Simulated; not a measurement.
# Cu3N: one candidate structure, part 2 of 2

Where does Cu3N go from the start given, structure reported for this formula (Pm-3m, No. 221)?

DFT PBE, scalar-relativistic, plane waves, PAW.

## (4) Variant: ecutwfc 200 eV, ecutrho_ratio 4

input.yaml

```yaml
crystal:
  lattice:
    - [3.8270083886, 0.0, 0.0]
    - [0.0, 3.8270083886, 0.0]
    - [0.0, 0.0, 3.8270083886]
  atoms:
    - { symbol: Cu, position: [0.5, 0.0, 0.0] }
    - { symbol: Cu, position: [0.0, 0.5, 0.0] }
    - { symbol: Cu, position: [0.0, 0.0, 0.5] }
    - { symbol: "N", position: [0.0, 0.0, 0.0] }
basis:
  ecutwfc: "200 eV"
  ecutrho_ratio: 4
kpoints:
  mp_grid: { grid: [10, 10, 10] }
hamiltonian:
  xc: pbe
scf:
  occupations: { method: gaussian, width: 0.01 }
output:
  forces: true
  eigenvalues: true
  stress: true
```

Launch:

```
$ dft run input.yaml --threads 1 --pin off --max-ram 2560MiB --backend cpu --events-out ev --progress --plain --runs-dir out
```

Output, cut to the lines that bear on the results:

```text
Warning: basis.ecutwfc = 200 eV is below the records' recommended 420 eV, and the density's cutoff is lower with it unless basis.ecutrho_ratio is high enough to keep the records' density cutoff: compare with a run at a higher cutoff
Warning: basis.ecutrho_ratio = 4 (ecutrho = 800 eV) is below the records' recommended 1680 eV
Warning: RAYON_NUM_THREADS=1 ignored (pool sized by the plan → 1); use --threads N
[...]
Pseudopotentials: kind: paw
Pseudopotential: Cu, paw, valence charge 19, recommended cutoff 420 eV (normal), Cu.paw
Pseudopotential: N, paw, valence charge 5, recommended cutoff 420 eV (normal), N.paw
Functional definition: PBE
[...]
Crystal: 4 atoms, lattice volume = 56.050 Å³
Basis set: ecut = 200 eV, 365 PW (Γ), exchange–correlation on 36×36×36 points (8 copies of the dense FFT grid, shifted against one another)
Bands: 38, of which v1, the nominal top of the filled ones, is band 31 counted from 1 (30 counted from 0)
Symmetry: 48 space group operations
Space group: Pm-3m (ITA 221), of the structure as read, at distance tolerance 3.8e-5 Å
k-points: 56 of 1000
[...]
SCF iter   1: F=—  HF=-20217.914837 eV  |F-HF|=—  |Δ(HF+E_count)|=         —  Δρ=1.84e-1  dr2=7.82e0  ethr=1.77e-3  ⟨swp⟩=4.8  Hψ=6733  notcnv=0
[...]
SCF iter  11: F=-20209.618995 eV  HF=-20209.618995 eV  |F-HF|=8.59e-9  |Δ(HF+E_count)|=   5.70e-8  Δρ=9.68e-6  dr2=2.63e-8  ethr=1.61e-10  ⟨swp⟩=6.1  Hψ=7705  notcnv=0
[...]
SCF converged after 11 iterations
Free energy (F): -20209.618995 eV
[...]
E sigma→0 (E₀):  -20209.618995 eV
Fermi energy:    10.270830 eV
[...]
--- Forces (eV/Å), atoms counted from 1 ---
  atom   1  Cu     0.00000000    -0.00000000    -0.00000000
  atom   2  Cu     0.00000000    -0.00000000     0.00000000
  atom   3  Cu     0.00000000     0.00000000    -0.00000000
  atom   4  N     -0.00000000     0.00000000    -0.00000000
[...]
--- Stress (GPa, compression-positive) ---
        9.468743       0.000000       0.000000
       -0.000000       9.468743       0.000000
        0.000000       0.000000       9.468743
  P = ⅓ Tr σ = 9.4687 GPa (94.687 kbar)
--- Band table (eV; the first three rows and the last of 56) ---
[...]
```

It took 2.5 s on 1 thread of INTEL XEON PLATINUM 8581C at 2.10GHz (Emerald Rapids), shared host; peak memory 0.35 GiB.

| run | ending | energy change | pressure (GPa) | gap (eV) | force (eV/Å) | cycles | time |
| --- | --- | --- | --- | --- | --- | --- | --- |
| step 3 | converged | 0 | 0.0 | 0.22 | 0.00 | - | 21 s |
| variant | converged | +12.18 eV/atom | 9.5 | 0.46 | 0.00 | 11 | 2.5 s |

Changing the cutoff and numerical grids moves the energy by +12.18 eV/atom, and the pressure goes from 0.0 to 9.5 GPa and the gap on the mesh goes from 0.22 to 0.46 eV. The log warns that the cutoff is under what these potentials recommend, so the shift holds truncation error. These settings are too coarse to quote as the system's properties.

## (5) Results

What follows sums up all 2 parts. Changes of volume or cell count from the first structure of part 1.

Formation energies count from the elements, computed with the same settings in runs not shown here.

| quantity | value |
| --- | --- |
| cell | a = 3.827 Å, b = 3.827 Å, c = 3.827 Å, α = 90.00°, β = 90.00°, γ = 90.00° |
| space group | Pm-3m (No. 221) |
| volume | 14.01 Å³/atom |
| gap on the mesh | 0.22 eV |
| formation energy from the elements | +0.301 eV/atom |

**Reading.** The space group stayed Pm-3m, and from the first guess the volume went from 13.87 to 14.01 Å³/atom. The formation energy of +0.30 eV/atom is positive, so the elements lie lower than this structure; another structure of the compound can lie lower.

The gaps are Kohn-Sham values of a semilocal functional, not quasiparticle or optical gaps. Such gaps usually fall short of the measured ones.
